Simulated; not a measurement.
# BaTiO3 (P1): a series of runs

The runs below take BaTiO3 through band structure, with PBE, PBEsol+U.

Everything below comes from runs of the program. Logs are shortened: lines on timing, memory, paths and dates and some standing lists are left out, and cuts for length are marked.

### 1 Starting point

The typed cell holds 5 atoms: a = 4.004 Å, b = 4.004 Å, c = 4.004 Å, α = 89.85°, β = 89.85°, γ = 89.85°.

### 2 Band structure, PBE, spin-orbit coupling, no magnetisation

Contents of input.yaml:

```yaml
crystal:
  lattice:
    - [2.82766816, 1.63255497, 2.31773161]
    - [-2.82766816, 1.63255497, 2.31773161]
    - [0.0, -3.26510994, 2.31773161]
  atoms:
    - { symbol: Ba, position: [0.03347316, 0.98846853, 0.00183776] }
    - { symbol: Ti, position: [0.50610326, 0.52748478, 0.53723216] }
    - { symbol: O, position: [0.48624715, 0.49714708, 0.97115146] }
    - { symbol: O, position: [0.47408987, 0.98641501, 0.47201237] }
    - { symbol: O, position: [0.97878656, 0.47918459, 0.49646624] }
hamiltonian:
  xc: pbe
  pseudopotentials: { kind: paw_fr }
magnetization:
  noncollinear: true
  spin_orbit: true
kpoints:
  mp_grid: { grid: [7, 7, 7] }
  band_path:
    path:
      - [[0.0, 0.0, 0.0], [0.5, 0.0, 0.0], [0.5, 0.4974305484, -0.4974305484]]
      - [[0.5025694516, 0.5, 0.4974305484], [0.5, 0.5, 0.5], [0.0, 0.0, 0.0], [0.4987152742, 0.0, -0.4987152742]]
      - [[0.5012847258, 0.4987152742, 0.0], [0.5, 0.5, 0.0], [0.5012847258, 0.5012847258, 0.4974305484], [0.5, 0.5, 0.5]]
      - [[0.5, 0.0, 0.0], [0.5025694516, 0.4987152742, 0.4987152742]]
    npoints: 14
scf:
  occupations: { method: fermi_dirac, width: 0.05 }
  n_extra_bands: 12
output:
  forces: true
  stress: true
  eigenvalues: true
  fatbands: true
```

Potentials or basis: built-in PAW.

Run with:

```
$ dft run input.yaml --threads 2 --pin off --max-ram 5632MiB --backend cpu --events-out ev --progress --plain --runs-dir out
```

Output:

```text
Warning: RAYON_NUM_THREADS=2 ignored (pool sized by the plan → 2); use --threads N
scf.n_extra_bands = 12 over 40 filled bands (N_el = 40.0): the run solves 52 bands
Engine: dft, x86_64-unknown-linux-gnu
Pseudopotentials: kind: paw_fr
Pseudopotential: Ba, paw_fr, valence charge 10, recommended cutoff 420 eV (normal), Ba.paw#standard-fr
Pseudopotential: Ti, paw_fr, valence charge 12, recommended cutoff 420 eV (normal), Ti.paw#standard-fr
Pseudopotential: O, paw_fr, valence charge 6, recommended cutoff 420 eV (normal), O.paw#standard-fr
Functional definition: PBE
  parameter kappa = 0.804
  parameter beta = 0.06672455060314922
  exchange = pbe_x(kappa = kappa, mu = beta*pi^2/3)
  correlation = pbe_c(beta = beta)
non-collinear run that drives no moment, with spin-orbit: no starting moment large enough to seed its density (crystal.atoms[].spin), no starting occupations that ask for one, no magnetisation constraint and no magnetic field, so the semilocal B_xc is pinned to zero
Crystal: 5 atoms, lattice volume = 64.196 Å³
Basis set: ecut = 420 eV, 1237 PW (Γ), exchange–correlation on 54×54×54 points (8 copies of the dense FFT grid, shifted against one another)
Bands: 52, of which v1, the nominal top of the filled ones, is band 40 counted from 1 (39 counted from 0)
Symmetry: 1 space group operations + 1 with time reversal
Magnetic group: BNS 1.2 (UNI 2), of the structure as read, at distance tolerance 4.0e-5 Å
k-points: 172 of 343 (time reversal used)
Projection manifold: j_resolved (fully-relativistic pseudo-atomic orbitals)
Non-local potential: Ba, projectors of the file, l = 0: 3, l = 1: 4, l = 2: 4, l = 3: 4
Non-local potential: Ti, projectors of the file, l = 0: 3, l = 1: 4, l = 2: 6, l = 3: 2
Non-local potential: O, projectors of the file, l = 0: 2, l = 1: 4, l = 2: 2
PAW form: soft (Blöchl's): semilocal exchange-correlation on the pseudo side does not see the compensation charge
PAW one-centre angular grid: Ba, 194 points (default); XC on 64 Gauss nodes
PAW one-centre angular grid: Ti, 590 points (default); XC on 96 Gauss nodes
PAW one-centre angular grid: O, 110 points (default); XC on 64 Gauss nodes
Initial density: superposition of atomic densities (chi_scale 0.1, normalization cell, long waves kept (reshape's long-wave potential 0.00 eV rms))
Initial wavefunctions: pseudopotential atomic-orbital guess
Functional: x = pbe(κ = 0.804, μ = 0.2195149727645171), c = pbe(β = 0.06672455060314922)
SCF iter   1: F=—  HF=-10164.514709 eV  |F-HF|=—  |Δ(HF+E_count)|=         —  Δρ=4.95e-2  dr2=1.62e0  dr2_m=0.00e0 (ungated)  ethr=3.10e-3  |M|=0.00e0 ∫|m|=0.00e0 μB  |m|>n=0.0e0 m-floor=0.0e0 τ_xc=0.0e0  β_m=0.30  ⟨swp⟩=8.4  Hψ=47434  notcnv=0  defer=26
preconditioner: auto → Resta (q_TF=auto, 2.521 Å⁻¹)  ε∞=5.4  [insulator: Δε(μ)=3.006 eV  Ē_g=12.069 eV  σ=0.050 eV  W_gap=1.00  n_scr=18 (ndim 8)  ℏωp=25.4 eV  f_vac=0.000  D(μ)=0.00/eV (n_scr^D=0)  ε∞_Penn≈5.4]
spin=Noncollinear: Resta preconditioning applied to the charge; magnetization (m_x, m_y, m_z) channels mix plain (no charge-response kernel on spin).
SCF iter   2: F=—  HF=-10164.330535 eV  |F-HF|=—  |Δ(HF+E_count)|=   1.84e-1  Δρ=3.49e-2  dr2=8.52e-1  dr2_m=0.00e0 (ungated)  ethr=3.10e-3  |M|=0.00e0 ∫|m|=0.00e0 μB  |m|>n=0.0e0 m-floor=0.0e0 τ_xc=0.0e0  β_m=0.65  ⟨swp⟩=2.1  Hψ=11438  notcnv=0  defer=962
SCF iter   3: F=—  HF=-10164.183844 eV  |F-HF|=—  |Δ(HF+E_count)|=   1.47e-1  Δρ=7.63e-3  dr2=3.74e-2  dr2_m=0.00e0 (ungated)  ethr=2.13e-3  |M|=0.00e0 ∫|m|=0.00e0 μB  |m|>n=0.0e0 m-floor=0.0e0 τ_xc=0.0e0  β_m=0.71  ⟨swp⟩=3.0  Hψ=15357  notcnv=0  defer=962
SCF iter   4: F=—  HF=-10164.188336 eV  |F-HF|=—  |Δ(HF+E_count)|=   4.49e-3  Δρ=5.77e-3  dr2=1.92e-2  dr2_m=0.00e0 (ungated)  ethr=9.35e-5  |M|=0.00e0 ∫|m|=0.00e0 μB  |m|>n=0.0e0 m-floor=0.0e0 τ_xc=0.0e0  β_m=0.63  ⟨swp⟩=2.1  Hψ=14469  notcnv=0  defer=958
SCF iter   5: F=—  HF=-10164.186420 eV  |F-HF|=—  |Δ(HF+E_count)|=   1.92e-3  Δρ=1.61e-3  dr2=1.25e-3  dr2_m=0.00e0 (ungated)  ethr=4.81e-5  |M|=0.00e0 ∫|m|=0.00e0 μB  |m|>n=0.0e0 m-floor=0.0e0 τ_xc=0.0e0  β_m=0.67  ⟨swp⟩=2.1  Hψ=14945  notcnv=0  defer=936
SCF iter   6: F=—  HF=-10164.186937 eV  |F-HF|=—  |Δ(HF+E_count)|=   5.16e-4  Δρ=9.78e-4  dr2=5.65e-4  dr2_m=0.00e0 (ungated)  ethr=3.12e-6  |M|=0.00e0 ∫|m|=0.00e0 μB  |m|>n=0.0e0 m-floor=0.0e0 τ_xc=0.0e0  β_m=0.57  ⟨swp⟩=2.0  Hψ=15565  notcnv=0  defer=934
SCF iter   7: F=—  HF=-10164.186922 eV  |F-HF|=—  |Δ(HF+E_count)|=   1.50e-5  Δρ=2.03e-4  dr2=1.48e-5  dr2_m=0.00e0 (ungated)  ethr=1.41e-6  |M|=0.00e0 ∫|m|=0.00e0 μB  |m|>n=0.0e0 m-floor=0.0e0 τ_xc=0.0e0  β_m=0.78  ⟨swp⟩=2.0  Hψ=12051  notcnv=0  defer=934
SCF iter   8: F=—  HF=-10164.186946 eV  |F-HF|=—  |Δ(HF+E_count)|=   2.47e-5  Δρ=4.29e-5  dr2=9.51e-7  dr2_m=0.00e0 (ungated)  ethr=3.71e-8  |M|=0.00e0 ∫|m|=0.00e0 μB  |m|>n=0.0e0 m-floor=0.0e0 τ_xc=0.0e0  β_m=0.80  ⟨swp⟩=2.0  Hψ=13709  notcnv=0  defer=934
SCF iter   9: F=—  HF=-10164.186947 eV  |F-HF|=—  |Δ(HF+E_count)|=   9.21e-7  Δρ=1.72e-5  dr2=1.82e-7  dr2_m=0.00e0 (ungated)  ethr=2.38e-9  |M|=0.00e0 ∫|m|=0.00e0 μB  |m|>n=0.0e0 m-floor=0.0e0 τ_xc=0.0e0  β_m=0.86  ⟨swp⟩=2.0  Hψ=14712  notcnv=0  defer=934
SCF iter  10: F=—  HF=-10164.186947 eV  |F-HF|=—  |Δ(HF+E_count)|=   6.84e-8  Δρ=1.56e-5  dr2=1.39e-7  dr2_m=0.00e0 (ungated)  ethr=2.50e-10  |M|=0.00e0 ∫|m|=0.00e0 μB  |m|>n=0.0e0 m-floor=0.0e0 τ_xc=0.0e0  β_m=0.72  ⟨swp⟩=12.2  Hψ=45455  notcnv=0
SCF iter  11: F=-10164.186947 eV  HF=-10164.186947 eV  |F-HF|=1.93e-10  |Δ(HF+E_count)|=   1.86e-8  Δρ=3.27e-6  dr2=7.08e-9  dr2_m=0.00e0 (ungated)  ethr=2.50e-10  |M|=0.00e0 ∫|m|=0.00e0 μB  |m|>n=0.0e0 m-floor=0.0e0 τ_xc=0.0e0  ⟨swp⟩=2.0  Hψ=29351  notcnv=0
SCF 1 converged in 11 iterations: F = -10164.186947 eV  dr2 = 7.08e-9
NSCF: frozen V_eff on 130 k-points
SCF converged after 11 iterations
Magnetization: |M| = 0.0000 μB,  M = (+0.0000, +0.0000, +0.0000) μB
Absolute magnetization: 0.0000 μB (∫|m|)
  site 0: m = (+0.0000, +0.0000, +0.0000) μB, |m| = 0.0000 μB  (R = 1.07 Å)
  site 1: m = (+0.0000, +0.0000, +0.0000) μB, |m| = 0.0000 μB  (R = 0.72 Å)
  site 2: m = (+0.0000, +0.0000, +0.0000) μB, |m| = 0.0000 μB  (R = 0.72 Å)
  site 3: m = (+0.0000, +0.0000, +0.0000) μB, |m| = 0.0000 μB  (R = 0.77 Å)
  site 4: m = (+0.0000, +0.0000, +0.0000) μB, |m| = 0.0000 μB  (R = 0.79 Å)
Free energy (F): -10164.186947 eV
Harris-Foulkes:  -10164.186947 eV  (|F-HF|=1.93e-10)
Internal energy: -10164.186947 eV  (E = F + TS)
E sigma→0 (E₀):  -10164.186947 eV
Fermi energy:    11.656769 eV
--- Per-component energies (eV) ---
  E_band       = -139.543203
  E_kinetic    = 974.940296
  E_local      = -2147.708717  (includes V_loc(G=0)·N_el)
  E_nonlocal   = 204.651348
  E_hartree    = 843.409672
  E_xc         = -492.364983
  E_vxc        = -547.276790  (∫ρ·V_xc dr)
  E_paw        = -6750.409425  (= ΣΔE_a)
  E_vpaw       = -310.975659  (= ΣTr[D̂ρ^β])
  E_aug_tail   = 0.007438  (compensation charges beyond the density's cutoff)
  E_ewald      = -2796.712577
  E_smearing   = -0.000000  (= −TS)
  E_closure    = 0.000000  (closes the sum)
  Σ components = -10164.186947   (vs F -10164.186947, Δ=0.00e0)
--- Forces (eV/Å), atoms counted from 1 ---
  atom   1  Ba    -1.16570563    -0.38362245    -0.17724388
  atom   2  Ti     0.90200618     1.46617177    -1.36778453
  atom   3  O      0.10862937    -1.16544773     0.83771816
  atom   4  O      0.29255749    -0.20187779     0.51852070
  atom   5  O     -0.13746919     0.28477434     0.18874844
  max |Σ_I F_I| component: 4.11e-5 eV/Å
--- Stress (GPa, compression-positive) ---
        7.256146       0.167041      -0.349419
        0.167041      11.541228      -4.508912
       -0.349419      -4.508912       9.556451
  P = ⅓ Tr σ = 9.4513 GPa (94.513 kbar)
--- Band table (eV; the first three rows and the last of 172) ---
  k-point 0: bands = ["-45.7381", "-45.7381", "-22.5103", "-22.5103", "-21.9002", "-21.9002", "-21.7861", "-21.7861", "-14.3637", "-14.3637", "-6.6011", "-6.6011", "-5.9890", "-5.9890", "-5.7467", "-5.7467", "-0.9032", "-0.9032", "0.9770", "0.9770", "1.0131", "1.0131", "7.8781", "7.8781", "8.0569", "8.0569", "8.1521", "8.1521", "8.4827", "8.4827", "8.5062", "8.5062", "9.0160", "9.0160", "9.4881", "9.4881", "9.6302", "9.6302", "9.6997", "9.6997", "12.9938", "12.9938", "13.2520", "13.2520", "13.5905", "13.5905", "15.0755", "15.0755", "15.3464", "15.3464", "15.5419", "15.5419"]
  k-point 1: bands = ["-45.7379", "-45.7379", "-22.5151", "-22.5143", "-21.9061", "-21.9053", "-21.7858", "-21.7856", "-14.3405", "-14.3404", "-6.5748", "-6.5667", "-6.0255", "-6.0226", "-5.7416", "-5.7399", "-0.8816", "-0.8429", "1.0084", "1.0212", "1.0455", "1.0927", "7.5891", "7.6120", "7.8525", "7.9131", "8.0224", "8.0455", "8.3407", "8.3481", "8.3958", "8.4176", "8.9078", "8.9223", "9.3563", "9.4033", "9.4896", "9.5374", "9.6426", "9.6479", "13.0419", "13.0457", "13.4420", "13.4520", "13.7138", "13.7254", "15.0905", "15.0926", "15.7050", "15.7092", "15.8850", "15.8898"]
  k-point 2: bands = ["-45.7375", "-45.7375", "-22.5253", "-22.5242", "-21.9182", "-21.9172", "-21.7849", "-21.7848", "-14.2872", "-14.2870", "-6.6051", "-6.5931", "-5.9993", "-5.9921", "-5.7248", "-5.7235", "-0.7985", "-0.7529", "1.0775", "1.0825", "1.1977", "1.2437", "6.8207", "6.8282", "7.6505", "7.6913", "7.8152", "7.8584", "8.0779", "8.0988", "8.1881", "8.2531", "8.6755", "8.7031", "8.9666", "8.9671", "9.3670", "9.3771", "9.5669", "9.5746", "13.1365", "13.1389", "13.9263", "13.9383", "14.1240", "14.1369", "15.1020", "15.1063", "16.3690", "16.3771", "16.5833", "16.5995"]
  k-point 171: bands = ["-45.7369", "-45.7369", "-22.5278", "-22.5259", "-21.9173", "-21.9152", "-21.8179", "-21.8150", "-14.2167", "-14.2166", "-6.7250", "-6.7148", "-5.9242", "-5.9186", "-5.5250", "-5.5191", "-0.8283", "-0.7262", "1.0074", "1.0599", "1.1698", "1.3184", "6.5381", "6.5516", "7.1602", "7.1670", "7.5655", "7.5738", "7.6395", "7.6995", "7.7840", "7.8519", "8.3620", "8.3847", "8.8707", "8.8853", "9.3443", "9.3601", "9.4127", "9.4244", "13.7875", "13.8001", "14.0696", "14.0739", "14.3687", "14.3767", "15.8724", "15.8818", "16.8023", "16.8059", "17.7229", "17.7391"]
```

Wall time 2.1 min (2 threads of AMD EPYC 7R13 (Zen 3), shared host); peak memory 1.2 GiB.

Results:

```
Free energy             : -10164.1869 eV
Pressure                : 9.5 GPa
Largest force           : 2.199 eV/Å
Band gap on the k mesh  : 2.77 eV, indirect (least direct gap 3.29 eV)
Band gap along the path : 2.71 eV, indirect (least direct gap 3.24 eV)
```

Forces in eV/Å, atoms in the order of the input:
```
Ba  -1.166 -0.384 -0.177
Ti   0.902  1.466 -1.368
O    0.109 -1.165  0.838
O    0.293 -0.202  0.519
O   -0.137  0.285  0.189
```

Levels at the corners of the path, in eV from the valence-band top:
```tsv
point	band 38	band 39	band 40	band 41	band 42	band 43
Γ	-0.66	-0.59	-0.59	2.71	2.71	2.97
L	-1.32	-1.07	-1.07	3.34	3.34	3.83
B1	-0.14	0.00	0.00	4.27	4.27	4.55
B	-0.14	0.00	0.00	4.27	4.27	4.55
Z	-0.14	0.00	0.00	4.28	4.28	4.55
Γ	-0.66	-0.59	-0.59	2.71	2.71	2.97
X	-0.84	-0.16	-0.16	3.95	3.95	4.28
Q	-1.09	-0.01	-0.01	3.97	3.97	4.07
F	-1.09	-0.01	-0.01	3.97	3.97	4.07
P1	-0.14	0.00	0.00	4.27	4.27	4.55
Z	-0.14	0.00	0.00	4.28	4.28	4.55
L	-1.32	-1.07	-1.07	3.34	3.34	3.83
P	-0.14	0.00	0.00	4.27	4.28	4.55
```

Caveat: the k mesh misses the band edges, so the gap on the mesh is wider than the one along the path; the pressure holds a Pulay correction of +0.5 GPa for the finite cutoff; forces of over 1 eV/Å show positions far from the minimum, so gaps and moduli don't describe the material at rest. A hybrid or GW would open this gap; PBE tends to underestimate it.

### 3 Band structure, PBEsol+U

input.yaml: that of step 2 with these lines changed.

```diff
@@ -12,7 +12,5 @@
 hamiltonian:
-  xc: pbe
-  pseudopotentials: { kind: paw_fr }
-magnetization:
-  noncollinear: true
-  spin_orbit: true
+  xc: pbesol
+  pseudopotentials: { kind: paw }
+  hubbard: { sites: [{ species: Ti, l: d, u_eff: 1.0 }] }
 kpoints:
@@ -33,2 +31,6 @@
   eigenvalues: true
-  fatbands: true
+  fatbands: false
+  write_density: true
+  write_potential: true
+  elf: true
+  volumetric_format: npy
```

Potentials or basis: built-in PAW.

Run with:

```
$ dft run input.yaml --threads 2 --pin off --max-ram 5632MiB --backend cpu --events-out ev --progress --plain --runs-dir out
```

Run time: 31 s. Hardware: 2 threads of AMD EPYC 7R13 (Zen 3), shared host; peak memory 0.76 GiB.

The run converged. Its results:

```
Free energy             : -10026.3424 eV
Pressure                : 3.5 GPa
Largest force           : 2.204 eV/Å
Band gap on the k mesh  : 2.82 eV, indirect (least direct gap 3.37 eV)
Band gap along the path : 2.75 eV, indirect (least direct gap 3.34 eV)
```

Forces on the atoms (eV/Å):
```
Ba  -1.104 -0.367 -0.124
Ti   0.896  1.451 -1.397
O    0.071 -1.123  0.809
O    0.283 -0.232  0.493
O   -0.145  0.271  0.219
```

Stress tensor (GPa, compression positive):
```
 1.33  0.18 -0.34
 0.18  5.59 -4.46
-0.34 -4.46  3.65
```

Levels at the corners of the path, in eV from the valence-band top:
```
point  band 16  band 17  band 18  band 19  band 20  band 21  band 22  band 23  band 24  band 25
    Γ    -1.79    -1.29    -0.77    -0.67    -0.62     2.75     3.00     3.34     4.79     4.97
    L    -2.12    -1.74    -1.55    -1.33    -1.09     3.37     3.89     4.19     5.00     6.05
   B1    -2.41    -2.12    -0.36    -0.14     0.00     4.32     4.57     4.73     6.31     6.54
    B    -2.42    -2.12    -0.36    -0.14     0.00     4.32     4.57     4.73     6.31     6.54
    Z    -2.41    -2.12    -0.36    -0.14     0.00     4.32     4.57     4.73     6.31     6.54
    Γ    -1.79    -1.29    -0.77    -0.67    -0.62     2.75     3.00     3.34     4.79     4.97
    X    -2.52    -1.57    -1.02    -0.88    -0.16     4.01     4.32     4.50     5.25     7.53
    Q    -2.67    -1.74    -1.27    -1.12    -0.01     4.02     4.11     4.37     5.08     7.52
    F    -2.67    -1.74    -1.27    -1.12    -0.01     4.02     4.11     4.37     5.08     7.52
   P1    -2.41    -2.12    -0.36    -0.14     0.00     4.32     4.57     4.73     6.31     6.54
    Z    -2.41    -2.12    -0.36    -0.14     0.00     4.32     4.57     4.73     6.31     6.54
    L    -2.12    -1.74    -1.55    -1.33    -1.09     3.37     3.89     4.19     5.00     6.05
    P    -2.42    -2.12    -0.36    -0.14     0.00     4.32     4.57     4.73     6.31     6.54
```

Eigenvalues of the final occupation matrices:
| site | spin | trace | eigenvalues |
| --- | --- | --- | --- |
| site 1 | 1 | 1.21 | 0.20 0.21 0.22 0.28 0.30 |

Caveat: the k mesh misses the band edges, so the gap on the mesh is wider than the one along the path; the pressure holds a Pulay correction of +0.6 GPa for the finite cutoff; spin-orbit coupling is left out, which moves the levels of the heavy elements; the PAW data sets come from PBE, with cores solved anew for the run's functional, which leaves a small shift of forces and pressure; forces of over 1 eV/Å show positions far from the minimum, so gaps and moduli don't describe the material at rest.
